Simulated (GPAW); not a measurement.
# K2Se (Fm-3m) in GPAW: further runs

The runs below take K2Se through single point, with LDA, PBEsol.

Program: GPAW 26.7.0. These are calculated values, not measurements. Logs are shortened: lines on timing, memory, paths and dates and some standing lists are left out, and cuts for length are marked. The log counts tension as positive stress, the text compression.

## 1. The crystal as given

Symmetry: Fm-3m, No. 225, cubic system. Conventional cell: a = 7.676 Å, b = 7.676 Å, c = 7.676 Å, α = 90.00°, β = 90.00°, γ = 90.00°. Around Se (site symmetry m-3m) lie 8 K at 3.32 Å. Around K (site symmetry -43m) lie 4 Se at 3.32 Å.

## 2. Single point, LDA

Contents of run.py:

```python
from ase import Atoms
from ase.dft.bandgap import bandgap
from ase.io import write
from ase.units import GPa
from gpaw import GPAW, PW

atoms = Atoms(['Se', 'K', 'K'],
              cell=[[0.0, 3.838, 3.838],
                    [3.838, 0.0, 3.838],
                    [3.838, 3.838, 0.0]],
              scaled_positions=[[0.0, 0.0, 0.0],
                                [0.75, 0.75, 0.75],
                                [0.25, 0.25, 0.25]],
              pbc=True)

calc = GPAW(mode=PW(450),
            xc='LDA',
            kpts={'size': (5, 5, 5), 'gamma': True},
            occupations={'name': 'fermi-dirac', 'width': 0.05},
            nbands=22,
            maxiter=120,
            txt='gpaw.txt')
atoms.calc = calc
energy = atoms.get_potential_energy()
forces = atoms.get_forces()
stress = atoms.get_stress()
calc.write('gs.gpw')
write('result.traj', atoms)
print(f'Energy: {energy:.6f} eV')
print('Forces (eV/A):')
print(forces.round(4))
print('Stress (GPa):', (stress / GPa).round(3))
print('Fermi level:', round(calc.get_fermi_level(), 4), 'eV')
print(f'Gap: {bandgap(calc)[0]:.4f} eV, direct: {bandgap(calc, direct=True)[0]:.4f} eV')
```

Potentials or basis: the program's PAW data sets (release 1.2.1) made for this functional, pw.

The run is started by

```
$ OMP_NUM_THREADS=1 python run.py
```

gpaw.txt:

```text
__  _  _
 | _ |_)|_||  |
 |__||  | ||/\| - 26.7.0

Input parameters:
  mode=PW(ecut=450.00000000000006),
  kpts=MonkhorstPack(size=(5, 5, 5), gamma=True),
  maxiter=120,
  nbands=22,
  occupations=Occupations(name='fermi-dirac', width=0.05),
  xc=XC(name='LDA')

Diagonalizing LCAO Hamiltonian
Converting LCAO to pw mode

                         K

             K

       Se

Atoms  # Å, Bohr magnetons
|   | symbol |        x |        y |        z |    initial magnetic moments |
|---|--------|----------|----------|----------|-----------------------------|
| 0 |     Se | 0.000000 | 0.000000 | 0.000000 | ( 0.0000,  0.0000,  0.0000) |
| 1 |      K | 5.757000 | 5.757000 | 5.757000 | ( 0.0000,  0.0000,  0.0000) |
| 2 |      K | 1.919000 | 1.919000 | 1.919000 | ( 0.0000,  0.0000,  0.0000) |

Unit cell  # Å
| periodic |        x |        y |        z |  lengths |    angles |
|----------|----------|----------|----------|----------|-----------|
|      yes | 0.000000 | 3.838000 | 3.838000 | 5.427752 | 60.000000 |
|      yes | 3.838000 | 0.000000 | 3.838000 | 5.427752 | 60.000000 |
|      yes | 3.838000 | 3.838000 | 0.000000 | 5.427752 | 60.000000 |

Number of symmetries: 48
Symmetry operations  # r_c * U_cc + t_c -> r_c
|    | kind |            matrix            |
|----|------|------------------------------|
|  0 |  σ   |  1, 0, 0,  1, 0,-1,  1,-1, 0 |
|  1 |  C2  |  1, 0, 0,  1,-1, 0,  1, 0,-1 |
|  2 |  E   |  1, 0, 0,  0, 1, 0,  0, 0, 1 |
|  3 |  σ   |  1, 0, 0,  0, 0, 1,  0, 1, 0 |
|  4 |  C4  |  1, 0,-1,  1, 0, 0,  1,-1, 0 |
|  5 |  S6  |  1, 0,-1,  1,-1, 0,  1, 0, 0 |
|  6 |  σ   |  1, 0,-1,  0, 1,-1,  0, 0,-1 |
|  7 |  C3  |  1, 0,-1,  0, 0,-1,  0, 1,-1 |
|  8 |  S6  |  1,-1, 0,  1, 0, 0,  1, 0,-1 |
|  9 |  C4  |  1,-1, 0,  1, 0,-1,  1, 0, 0 |
| 10 |  C3  |  1,-1, 0,  0,-1, 1,  0,-1, 0 |
| 11 |  σ   |  1,-1, 0,  0,-1, 0,  0,-1, 1 |
| 12 |  σ   |  0, 1, 0,  1, 0, 0,  0, 0, 1 |
| 13 |  C4  |  0, 1, 0,  0, 1,-1, -1, 1, 0 |
| 14 |  C3  |  0, 1, 0,  0, 0, 1,  1, 0, 0 |
| 15 |  S6  |  0, 1, 0, -1, 1, 0,  0, 1,-1 |
| 16 |  C2  |  0, 1,-1,  1, 0,-1,  0, 0,-1 |
| 17 |  σ   |  0, 1,-1,  0, 1, 0, -1, 1, 0 |
| 18 |  S4  |  0, 1,-1,  0, 0,-1,  1, 0,-1 |
| 19 |  C4  |  0, 1,-1, -1, 1, 0,  0, 1, 0 |
| 20 |  C3  |  0, 0, 1,  1, 0, 0,  0, 1, 0 |
| 21 |  σ   |  0, 0, 1,  0, 1, 0,  1, 0, 0 |
| 22 |  S6  |  0, 0, 1,  0,-1, 1, -1, 0, 1 |
| 23 |  C4  |  0, 0, 1, -1, 0, 1,  0,-1, 1 |
| 24 |  S4  |  0, 0,-1,  1, 0,-1,  0, 1,-1 |
| 25 |  C3  |  0, 0,-1,  0, 1,-1,  1, 0,-1 |
| 26 |  C2  |  0, 0,-1,  0,-1, 0, -1, 0, 0 |
| 27 |  S6  |  0, 0,-1, -1, 0, 0,  0,-1, 0 |
| 28 |  S4  |  0,-1, 1,  1,-1, 0,  0,-1, 0 |
| 29 |  C4  |  0,-1, 1,  0, 0, 1, -1, 0, 1 |
| 30 |  C2  |  0,-1, 1,  0,-1, 0,  1,-1, 0 |
| 31 |  σ   |  0,-1, 1, -1, 0, 1,  0, 0, 1 |
| 32 |  C3  |  0,-1, 0,  1,-1, 0,  0,-1, 1 |
| 33 |  S6  |  0,-1, 0,  0, 0,-1, -1, 0, 0 |
| 34 |  S4  |  0,-1, 0,  0,-1, 1,  1,-1, 0 |
| 35 |  C2  |  0,-1, 0, -1, 0, 0,  0, 0,-1 |
| 36 |  C2  | -1, 1, 0,  0, 1, 0,  0, 1,-1 |
| 37 |  S6  | -1, 1, 0,  0, 1,-1,  0, 1, 0 |
| 38 |  S4  | -1, 1, 0, -1, 0, 1, -1, 0, 0 |
| 39 |  C3  | -1, 1, 0, -1, 0, 0, -1, 0, 1 |
| 40 |  S6  | -1, 0, 1,  0, 0, 1,  0,-1, 1 |
| 41 |  C2  | -1, 0, 1,  0,-1, 1,  0, 0, 1 |
| 42 |  C3  | -1, 0, 1, -1, 1, 0, -1, 0, 0 |
| 43 |  S4  | -1, 0, 1, -1, 0, 0, -1, 1, 0 |
| 44 |  C2  | -1, 0, 0,  0, 0,-1,  0,-1, 0 |
| 45 |  i   | -1, 0, 0,  0,-1, 0,  0, 0,-1 |
| 46 |  σ   | -1, 0, 0, -1, 1, 0, -1, 0, 1 |
| 47 |  C2  | -1, 0, 0, -1, 0, 1, -1, 1, 0 |

BZ-sampling:
  Number of BZ points: 125
  Number of IBZ points: 10

  Monkhorst-Pack size: [5, 5, 5]
  Monkhorst-Pack shift: [0, 0, 0]

K-points  # in reciprocal-cell coordinates
|   |                                coordinates |     weight |
|---|--------------------------------------------|------------|
| 0 | (  0.00000000,   0.00000000,   0.00000000) | 0.00800000 |
| 1 | (  0.20000000,   0.20000000,   0.00000000) | 0.04800000 |
| 2 | (  0.20000000,   0.20000000,   0.20000000) | 0.06400000 |
| 3 | (  0.40000000,   0.20000000,  -0.20000000) | 0.19200000 |
| 4 | (  0.40000000,   0.20000000,   0.20000000) | 0.09600000 |
| 5 | (  0.40000000,   0.40000000,  -0.40000000) | 0.19200000 |
| 6 | (  0.40000000,   0.40000000,  -0.20000000) | 0.09600000 |
| 7 | (  0.40000000,   0.40000000,   0.00000000) | 0.04800000 |
| 8 | (  0.40000000,   0.40000000,   0.20000000) | 0.19200000 |
| 9 | (  0.40000000,   0.40000000,   0.40000000) | 0.06400000 |

Plane wave coefficients: 2469
Cutoff: 450.00000000000006 eV

Spin-components: 1 (collinear spins)
Bands:           22
Projectors:      15
Spin-degeneracy: 2
Datatype:        complex128

Parallelization:
  kpt:    1
  domain: 1
  band:   1

Density:
  Valence electrons: 24.0
  Components: 1
  Grid points: [27 27 27]
  Charge: 0.0  # |e|

Potential:
  Grid points: [27 27 27]

species:
  Se:
    name:    Selenium
    Z:       34.0
    valence: 6
    core:    28
    charge:  0.0  # [|e|]
    compensation charges:
      type: gauss
      rc: 0.27  # [Å]
      lmax: 2
    cutoffs:
      filter: 1.77  # [Å]
      core: 2.67  # [Å]
    projectors
    | kind |    occ | energy [eV] | rcut [Å] |
    |------|--------|-------------|----------|
    |   4s |  2.000 |     -17.472 |    0.847 |
    |   4p |  4.000 |      -6.656 |    1.005 |
    |    s |        |       9.739 |    0.847 |
    |    p |        |      20.555 |    1.005 |
    |    d |        |       0.000 |    0.847 |

    Using partial waves for Se as LCAO basis

  K:
    name:    Potassium
    Z:       19.0
    valence: 9
    core:    10
    charge:  0.0  # [|e|]
    compensation charges:
      type: gauss
      rc: 0.35  # [Å]
      lmax: 2
    cutoffs:
      filter: 1.91  # [Å]
      core: 1.27  # [Å]
    projectors
    | kind |    occ | energy [eV] | rcut [Å] |
    |------|--------|-------------|----------|
    |   3s |  2.000 |     -35.177 |    1.122 |
    |   4s |  1.000 |      -2.428 |    1.122 |
    |   3p |  6.000 |     -18.839 |    1.106 |
    |    p |        |       8.373 |    1.106 |
    |    d |        |       0.000 |    0.937 |

    Using partial waves for K as LCAO basis

Reference energy: -98698.513611  # eV

eigensolver:
  PPCG
  Converge bands: occupied
  niter=2

density mixing:
  MSR1-Mixer
  Pratt-step length: 0.05
  Maximum mixing coefficient: 0.75
  Old densities: 10
  SVD Regularization: 0.005
  Good broyden scale: 1.0
  Trust region scale: 1.0
  Backstep threshold: 4.0
  History deletion threshold: 6.0
  Fourier metric: weight=20.0, sigma=0.015

occupation numbers:
  Fermi-Dirac:
    width: 0.0500  # eV

poisson solver:
  ecut: 3600.0000000000005  # eV

xc functional:
  name: None

convergence criteria:
- Maximum [total energy] change in last 3 cyles: 0.0005 eV / valence electron
- Maximum integral of absolute [dens]ity change: 0.0001 electrons / valence electron
- Maximum integral of absolute [eigenst]ate change: 4e-08 eV^2 / valence electron
maximum number of iterations: 120

SCF iterations
|iter     | |      energy | eigst |  dens |
|---------|-|-------------|-------|-------|
|iter:   1| |  -11.180688 | -0.20 |       |
|iter:   2| |  -10.985957 | -2.17 | -1.10 |
|iter:   3| |  -10.254959 | -1.58 | -1.14 |
|iter:   4| |  -10.233620 | -2.84 | -1.59 |
|iter:   5| |  -10.231063 | -3.82 | -1.95 |
|iter:   6| |  -10.231092c| -5.01 | -2.60 |
|iter:   7| |  -10.231098c| -6.08 | -3.37 |
|iter:   8| |  -10.231099c| -7.01 | -3.91 |
|iter:   9| |  -10.231099c| -7.53c| -5.00c|

Converged in 9 steps
Energy contributions relative to reference atoms: (reference = -98698.513611)

Energy contributions:
  Kinetic:           0.018343
  Coulomb:           1.846980
  Zero:             -1.341705
  External:          0.000000
  Xc:              -10.754717
  Entropy:          -0.000000
  Spinorbit:         0.000000
  ----------------------------
  Free energy:     -10.231099
  Extrapolated:    -10.231099

dipole moment: (-28.321648, -28.321648, -28.321648)  # |e|*Ang

Fermi level: 2.013
Eigenvalues  # (at kpt = [0.000, 0.000, 0.000])
| band index |      eig [eV] | occ [0-2] |
|------------|---------------|-----------|
|          0 |       -28.014 |     2.000 |
|        ... |               |           |
|          4 |       -11.823 |     2.000 |
|          5 |       -11.636 |     2.000 |
|          6 |       -11.636 |     2.000 |
|          7 |       -11.636 |     2.000 |
|          8 |        -9.127 |     2.000 |
|          9 |         0.817 |     2.000 |
[... 8 lines left out ...]
|         18 |         8.504 |     0.000 |
|         19 |         8.504 |     0.000 |
|        ... |               |           |
|         21 |        10.420 |     0.000 |

Gap: 1.905 eV
Transition (v -> c):
  (s=0, k=6, n=11, [0.40, 0.40, -0.20]) -> (s=0, k=0, n=12, [0.00, 0.00, 0.00])
Direct/indirect transitions are different
Direct gap: 2.040 eV
Transition at: (s=0, k=0, n=11, [0.00, 0.00, 0.00])

Forces  # eV/Ang
|        x |        y |        z |
|----------|----------|----------|
| -0.00000 | -0.00000 |  0.00000 |  # Se   0
| -0.00000 | -0.00000 |  0.00000 |  # K    1
|  0.00000 |  0.00000 | -0.00000 |  # K    2

Stress tensor  # eV/Ang^3
|         x |        y |         z |
|-----------|----------|-----------|
|  0.011732 | 0.000000 | -0.000000 |
|  0.000000 | 0.011732 |  0.000000 |
| -0.000000 | 0.000000 |  0.011732 |

# Writing to gs.gpw (mode='')
```

Wall time 12 s (1 thread of Arm Neoverse V1, shared host); peak memory 0.15 GiB.

What came out:

```yaml
Free_energy: -10.2311 eV
Pressure: -1.9 GPa
Band_gap_on_the_k_mesh: 1.90 eV, indirect (least direct gap 2.04 eV)
```

Levels at points of the mesh, in eV from the valence-band top:
```
           k point  band 9  band 10  band 11  band 12  band 13  band 14  band 15  band 16
(0.00, 0.00, 0.00)  -10.08    -0.14    -0.14    -0.14     1.90     5.16     5.16     7.15
```

Caveat: the cutoff is short for stress and forces, so pressures can be off by a GPa or more; an odd mesh through Γ misses points on the zone boundary, where band edges often lie.

## 3. Single point, PBEsol

Edit run.py of step 2 so:

```diff
@@ -4,3 +4,5 @@
 from ase.units import GPa
-from gpaw import GPAW, PW
+from gpaw import GPAW, PW, setup_paths
+
+setup_paths.insert(0, '.')
 
@@ -16,3 +18,3 @@
 calc = GPAW(mode=PW(450),
-            xc='LDA',
+            xc='PBEsol',
             kpts={'size': (5, 5, 5), 'gamma': True},
```

Potentials or basis: PAW data sets generated in the run's folder for this functional, pw.

The run is started by

```
$ gpaw-setup -f PBEsol K Se
$ OMP_NUM_THREADS=1 python run.py
```

Wall time 12 s (1 thread of Arm Neoverse V2, shared host); peak memory 0.16 GiB.

Results (log left out):

| Property | Result |
| --- | --- |
| Free energy | -9.6918 eV |
| Pressure | -0.8 GPa |
| Band gap on the k mesh | 2.07 eV, indirect (least direct gap 2.20 eV) |

Levels at points of the mesh, in eV from the valence-band top:
```csv
k point,band 10,band 11,band 12,band 13,band 14,band 15
"(0.00, 0.00, 0.00)",-0.13,-0.13,-0.13,2.07,5.29,5.29
```

Caveat: the cutoff is short for stress and forces, so pressures can be off by a GPa or more; an odd mesh through Γ misses points on the zone boundary, where band edges often lie.
